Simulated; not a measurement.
Write the native input for the program that does the following.

| Property | Result |
| --- | --- |
| Task | single point |
| Functional | PBE |
| Potentials or basis | built-in PAW |
| Cutoff | 420 eV (not typed: the program's choice for these potentials) |
| k mesh | 9 × 9 × 8 |
| Occupations | gaussian, width 0.016 eV |
| Spin | collinear spin, ferromagnetic start |
| Starting moments | [0.0, 4.0] μB |

The system is MnPd.

```
Pd Mn
1.0
     2.87700    0.00000    0.00000
     0.00000    2.87700    0.00000
     0.00000    0.00000    3.58500
Pd Mn
1 1
Direct
  0.50000 0.50000 0.50000
  0.00000 0.00000 0.00000
```

These files were run (other wordings do the same):

input.yaml

```yaml
crystal:
  lattice:
    - [2.877, 0.0, 0.0]
    - [0.0, 2.877, 0.0]
    - [0.0, 0.0, 3.585]
  atoms:
    - { symbol: Pd, position: [0.5, 0.5, 0.5] }
    - { symbol: Mn, position: [0.0, 0.0, 0.0], spin: 4.0 }
hamiltonian:
  xc: pbe
  pseudopotentials: { kind: paw }
magnetization:
  spin_polarized: true
kpoints:
  mp_grid: { grid: [9, 9, 8] }
scf:
  occupations: { method: gaussian, width: 0.016 }
output:
  forces: true
  stress: true
  eigenvalues: true
```

Potentials or basis: built-in PAW.

Run with:

```sh
$ dft run input.yaml --threads 2 --pin off --max-ram 5632MiB --backend cpu --events-out ev --progress --plain --runs-dir out
```

Results of the run:

The pressure is 3.0 GPa and the band gap on the k mesh is none (metal or under the smearing width). The net moment is 4.36 μB per cell. The absolute moment is 4.46 μB per cell and the site moments are Pd +0.35; Mn +3.90 μB.

Run time: 2.3 s on 2 threads of Intel(R) Xeon(R) 6975P-C (Granite Rapids), on a shared host, peak memory 0.42 GiB.
